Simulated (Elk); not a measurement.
Cu3Ge, 4 atoms in the cell. Symmetry: P-6m2, No. 187, hexagonal system. Conventional cell: a = 2.728 Å, b = 2.728 Å, c = 8.269 Å, α = 90.00°, β = 90.00°, γ = 120.00°. Around Ge (site symmetry -6m2) lie 6 Cu at 2.65 Å and 6 Ge at 2.73 Å. Cu (site symmetry 3m) has 9 Cu at 2.55 to 2.73 Å and 3 Ge at 2.65 Å as nearest neighbours. Cu (site symmetry -6m2) has 12 Cu at 2.55 to 2.73 Å as nearest neighbours. The cell comes from a database or a generator and needn't be the stable form of this composition.

```yaml
Program: Elk 11.2.3 (patched build)
Task: band structure
Functional: PBEsol
Potentials_or_basis: APW+lo
rgkmax: 8
k_mesh: 9 × 9 × 3
Occupations: fermi-dirac, width 0.05 eV
Spin: no spin polarisation
Band_path: G-M-K-G-A-L-H-A
tasks: "[0, 21]"
Muffin-tin_radii: Cu 2.25, Ge 2.25 bohr
gmaxvr: 14
lmaxapw: 10
lmaxo: 10
nrmtscf: 1.5
nempty: 8
epspot: 1e-06
epsengy: 1e-05
maxscl: 120
tforce: yes
```

Potentials or basis: APW+lo.

The run is started by

```sh
$ OMP_NUM_THREADS=4 elk
```

Hardware: 4 threads of Intel(R) Xeon(R) Processor @ 2.50GHz (Skylake/Cascade Lake), on a shared host.

How long does it take, and how much memory?

Wall time 100 s on 4 threads of Intel(R) Xeon(R) Processor @ 2.50GHz (Skylake/Cascade Lake) (shared host), peak memory 0.29 GiB. Counts: scf iterations 21, k points 38, basis 349.
